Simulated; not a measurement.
**A run on ZrS$_{3}$ that went wrong**

Intended: ZrS$_{3}$, PBE, plane waves and PAW. The input:

```yaml
crystal:
  lattice:
    - [5.1784842734, 0.0, 0.0]
    - [0.0, 3.65162466, 0.0]
    - [-1.1882176588, 0.0, 9.120816197]
  atoms:
    - { symbol: Zr, position: [0.28475845, 0.75, 0.65178673] }
    - { symbol: Zr, position: [0.52338434, 0.25, 0.82381262] }
    - { symbol: S, position: [0.87426438, 0.75, 0.17590559] }
    - { symbol: S, position: [0.12573562, 0.25, 0.82409441] }
    - { symbol: S, position: [0.23786358, 0.25, 0.44720625] }
    - { symbol: S, position: [0.76213642, 0.75, 0.55279375] }
    - { symbol: S, position: [0.71524155, 0.25, 0.34821327] }
    - { symbol: S, position: [0.47661566, 0.75, 0.17618738] }
basis:
  ecutwfc: 420
kpoints:
  mp_grid: { grid: [6, 8, 4] }
hamiltonian:
  xc: pbe
scf:
  occupations: { method: gaussian, width: 0.1 }
  max_iter: 52
output:
  forces: true
  stress: true
  eigenvalues: true
```

Command:

```bash
dft run input.yaml --threads 2 --pin off --max-ram 5120MiB --backend cpu --events-out ev --progress --plain --runs-dir out
```

Output, shortened (HF is the Harris–Foulkes energy, dr2 the density residual in eV):

```text
Pseudopotential: Zr, paw, valence charge 12, recommended cutoff 420 eV (normal)
Pseudopotential: S, paw, valence charge 6, recommended cutoff 420 eV (normal)
Crystal: 8 atoms, lattice volume = 172.474 Å³
Basis set: ecut = 420 eV, 3389 PW (Γ), exchange–correlation on 72×50×128 points (8 copies of the dense FFT grid, shifted against one another)
Bands: 38, of which v1, the nominal top of the filled ones, is band 30 counted from 1 (29 counted from 0)
Symmetry: 2 space group operations
Space group: Pm (ITA 6), of the structure as read, at distance tolerance 5.6e-5 Å
k-points: 70 of 192 (time reversal used)
Initial density: superposition of atomic densities, corrected by the library's trained network
SCF iter   1: HF=-13778.260540 eV  Δρ=1.28e-2  dr2=2.15e0
SCF iter   2: HF=-13778.167790 eV  Δρ=6.44e-3  dr2=6.68e-1
SCF iter   3: HF=-13778.124527 eV  Δρ=1.88e-3  dr2=2.43e-2
SCF iter   4: HF=-13778.120953 eV  Δρ=5.38e-4  dr2=2.88e-3
   ...
SCF iter   7: HF=-13778.120620 eV  Δρ=1.84e-5  dr2=1.39e-6
SCF iter   8: HF=-13778.120620 eV  Δρ=7.06e-6  dr2=2.56e-7
SCF iter   9: F=-13778.120621 eV  HF=-13778.120621 eV  Δρ=2.25e-6  dr2=2.31e-8
SCF 1 converged in 9 iterations: F = -13778.120621 eV  dr2 = 2.31e-8
SCF converged after 9 iterations
Free energy (F): -13778.120621 eV
E sigma→0 (E₀):  -13778.104525 eV
Entropy (-TS):   -0.032191 eV (-4.024 meV/atom)
Fermi energy:    7.918265 eV
--- Forces (eV/Å), atoms counted from 1 ---
  atom   1  Zr    -2.06237873     0.00000000    -5.95656080
  atom   2  Zr    10.32853204     0.00000000     4.14857305
  atom   3  S      0.16877144     0.00000000    -0.37132150
  atom   4  S     -7.49266577     0.00000000     0.69493435
  atom   5  S     -0.06093543     0.00000000     1.05332011
  atom   6  S     -1.01476200     0.00000000     0.60528205
  atom   7  S      0.36790925     0.00000000     0.55128400
  atom   8  S     -0.23447870     0.00000000    -0.72537994
--- Stress (GPa, compression-positive) ---
       14.478150      -0.000000       5.125389
       -0.000000       4.415454      -0.000000
        5.125389      -0.000000       1.248781
  P = ⅓ Tr σ = 6.7141 GPa (67.141 kbar)
```

Question: Which fault does the input hold?
A. No empty bands beside a smearing
B. An SCF threshold too tight for the iterations allowed
C. Two atoms' positions swapped
D. Spin-orbit coupling without non-collinear spin
E. An atom listed twice

Answer: C. Two unlike atoms sit on each other's sites. The cure is the atoms on their own sites.

Mended input, as a difference (which also takes the smearing and iteration limit of the reference run):

```diff
 crystal:
   atoms:
-    - { symbol: Zr, position: [0.52338434, 0.25, 0.82381262] }
+    - { symbol: Zr, position: [0.71524155, 0.25, 0.34821327] }
-    - { symbol: S, position: [0.71524155, 0.25, 0.34821327] }
+    - { symbol: S, position: [0.52338434, 0.25, 0.82381262] }
 scf:
-  occupations: { method: gaussian, width: 0.1 }
-  max_iter: 52
+  occupations: { method: gaussian, width: 0.02 }
```

Result of the mended run: a pressure of 0.97 GPa, a largest force of 0.367 eV/Å, a gap on the mesh of 1.15 eV. The faulty run's energy lay 1.47 eV per atom higher.

The mended run took 27 s on 2 threads of AMD EPYC (Zen 3), on a shared host, peak memory 0.67 GiB.